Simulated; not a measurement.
**I: equation of state with PBE**

The system is I.

```
I
1.0
     3.63503   -2.39502    0.00000
     3.63503    2.39502    0.00000
     0.00000    0.00000    9.79344
I
4
Cartesian
  3.6350 -0.7152 3.7646
  3.6350 1.6799 1.1321
  3.6350 0.7152 6.0288
  3.6350 -1.6799 8.6613
```

| Property | Result |
| --- | --- |
| Program | unnamed code |
| Task | equation of state |
| Functional | PBE |
| Potentials or basis | all-electron LAPW, scalar-relativistic |
| Basis error allowed | 0.001 eV/atom |
| k mesh | 7 × 7 × 3 |
| Occupations | fermi-dirac, width 0.05 eV |
| Spin | no spin polarisation |

```yaml
Equilibrium_volume: "45.92 Å³/atom (rough: see the caveat)"
Bulk_modulus_at_fixed_shape_and_positions: 19.9 GPa (rough)
```

Energy against volume, from the lowest point:
| volume (Å³/atom) | energy (meV/atom) |
| --- | --- |
| 40.073 | 59.88 |
| 40.926 | 41.65 |
| 41.778 | 27.22 |
| 42.631 | 16.19 |
| 43.483 | 8.18 |
| 44.336 | 2.88 |
| 45.189 | 0.00 |

All runs of the series together: 3.2 min on 2 threads of Arm Neoverse V2, on a shared host.

Caveat: the minimum lies near or beyond the end of the volumes run; the cell was scaled at fixed shape and fractional positions, which overstates the stiffness of a crystal with free parameters, most of all of layers and chains. Spin-orbit coupling is left out, which matters for the levels of I.
